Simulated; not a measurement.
# Band structure of ZnPd

```xyz
2
Lattice="2.8991 0.0000 0.0000 0.0000 2.8991 0.0000 0.0000 0.0000 3.3460" Properties=species:S:1:pos:R:3 pbc="T T T"
Zn    1.4496    1.4496    1.6730
Pd    0.0000    0.0000    0.0000
```

Atom numbers follow the list: Zn1, Pd2.

The cell is COD entry 1538775, as deposited and not checked against the literature; nothing was relaxed.

Spin polarisation is left out, and whether a magnetic state lies lower isn't shown here.

Computed with DFT, PBE, all-electron LAPW, scalar-relativistic.

The runs use a Γ-centred 14×14×12 k mesh, Fermi–Dirac smearing of 0.08 eV, basis error target 1 meV/atom, no spin polarisation.

Points in fractions of the reciprocal vectors of this cell: Γ (0, 0, 0), X (0, 0.5, 0), M (0.5, 0.5, 0), Z (0, 0, 0.5), R (0, 0.5, 0.5), A (0.5, 0.5, 0.5). The path joins them by straight lines in the order Γ–X–M–Γ–Z–R–A–Z–X; legs that retrace an earlier one aren't tabulated. Energies are in eV from the Fermi level.

Question: Metal or insulator at this level of theory?

Answer: No gap opens: metallic or semimetallic.

Question: Tabulate bands 20 to 27, counted from the lowest band of the run, along the path.

Answer: 
| k (1/Å) | point | band 20 | band 21 | band 22 | band 23 | band 24 | band 25 | band 26 | band 27 |
| --- | --- | --- | --- | --- | --- | --- | --- | --- | --- |
| 0.00 | Γ | -4.15 | -3.77 | -1.97 | -1.97 | -1.66 | 3.78 | 8.10 | 8.10 |
| 0.27 |  | -4.07 | -3.72 | -2.34 | -1.98 | -1.87 | 4.48 | 6.16 | 8.64 |
| 0.54 |  | -4.01 | -3.50 | -3.05 | -2.33 | -2.02 | 3.22 | 6.18 | 10.10 |
| 0.81 |  | -4.05 | -3.62 | -3.55 | -2.73 | -2.07 | 1.04 | 8.43 | 10.38 |
| 1.08 | X | -4.22 | -4.02 | -3.83 | -2.89 | -2.08 | 0.36 | 10.36 | 11.02 |
| 1.35 |  | -4.50 | -3.78 | -3.63 | -2.48 | -2.18 | 0.36 | 10.39 | 10.93 |
| 1.63 |  | -4.13 | -3.20 | -3.14 | -2.38 | -1.71 | 0.33 | 7.90 | 9.12 |
| 1.90 |  | -3.14 | -2.78 | -2.55 | -2.04 | -0.88 | 0.12 | 5.54 | 6.67 |
| 2.17 | M | -2.81 | -2.61 | -2.61 | -0.91 | -0.42 | -0.42 | 4.53 | 5.65 |
| 2.55 |  | -3.41 | -2.85 | -2.54 | -2.21 | -1.94 | 1.32 | 5.05 | 8.30 |
| 2.93 |  | -3.55 | -3.29 | -3.05 | -2.75 | -2.33 | 3.74 | 5.53 | 7.84 |
| 3.32 |  | -3.94 | -3.69 | -2.52 | -2.09 | -2.08 | 5.09 | 6.43 | 6.80 |
| 3.70 | Γ | -4.15 | -3.77 | -1.97 | -1.97 | -1.66 | 3.78 | 8.10 | 8.10 |
| 3.93 |  | -4.19 | -3.80 | -2.10 | -2.10 | -1.67 | 2.56 | 8.53 | 8.53 |
| 4.17 |  | -4.28 | -3.98 | -2.40 | -2.40 | -1.70 | 0.52 | 9.71 | 9.71 |
| 4.40 |  | -4.59 | -4.37 | -2.67 | -2.67 | -1.73 | -0.97 | 11.42 | 11.42 |
| 4.64 | Z | -5.59 | -4.41 | -2.78 | -2.78 | -1.74 | -1.44 | 12.47 | 13.01 |
| 4.91 |  | -5.60 | -4.21 | -2.68 | -2.63 | -1.84 | -1.38 | 9.64 | 11.74 |
| 5.18 |  | -4.64 | -3.61 | -2.43 | -2.26 | -2.07 | -1.22 | 6.65 | 8.39 |
| 5.45 |  | -3.92 | -2.42 | -2.27 | -2.18 | -1.80 | -1.05 | 4.36 | 5.56 |
| 5.72 | R | -3.71 | -2.35 | -2.09 | -1.54 | -1.52 | -1.01 | 3.42 | 4.21 |
| 5.99 |  | -3.41 | -3.25 | -3.11 | -1.51 | -0.24 | 0.16 | 3.36 | 4.28 |
| 6.26 |  | -4.27 | -4.06 | -2.60 | -1.47 | 1.56 | 2.03 | 3.21 | 4.52 |
| 6.54 |  | -4.94 | -4.66 | -1.76 | -1.25 | 3.00 | 3.63 | 4.08 | 5.04 |
| 6.81 | A | -4.87 | -4.87 | -1.60 | -0.90 | 2.87 | 5.55 | 5.55 | 5.71 |
| 7.19 |  | -4.76 | -4.44 | -1.81 | -1.66 | 2.07 | 2.38 | 4.48 | 6.61 |
| 7.57 |  | -4.24 | -3.65 | -2.98 | -2.35 | -0.31 | -0.26 | 6.75 | 7.70 |
| 7.96 |  | -5.27 | -4.01 | -3.02 | -2.06 | -2.01 | -1.23 | 9.69 | 9.97 |
| 8.34 | Z | -5.59 | -4.41 | -2.78 | -2.78 | -1.74 | -1.44 | 12.47 | 13.01 |
| 8.70 |  | -4.57 | -4.17 | -2.74 | -2.59 | -1.83 | -0.68 | 8.77 | 11.72 |
| 9.06 |  | -4.12 | -3.43 | -3.22 | -2.39 | -2.04 | 2.03 | 4.58 | 11.25 |
| 9.41 |  | -4.14 | -3.80 | -3.12 | -2.68 | -2.07 | 1.15 | 6.47 | 10.91 |
| 9.77 | X | -4.22 | -4.02 | -3.83 | -2.89 | -2.08 | 0.36 | 10.36 | 11.02 |

Run time: the run behind this (2 atoms in its input) needed 42 s of wall time on one thread (processor not recorded). Launch command: `dft run input.yaml --threads 1 --pin off --max-ram 2048MiB --backend cpu --events-out ev --progress --plain --runs-dir out`. The program was a development build.
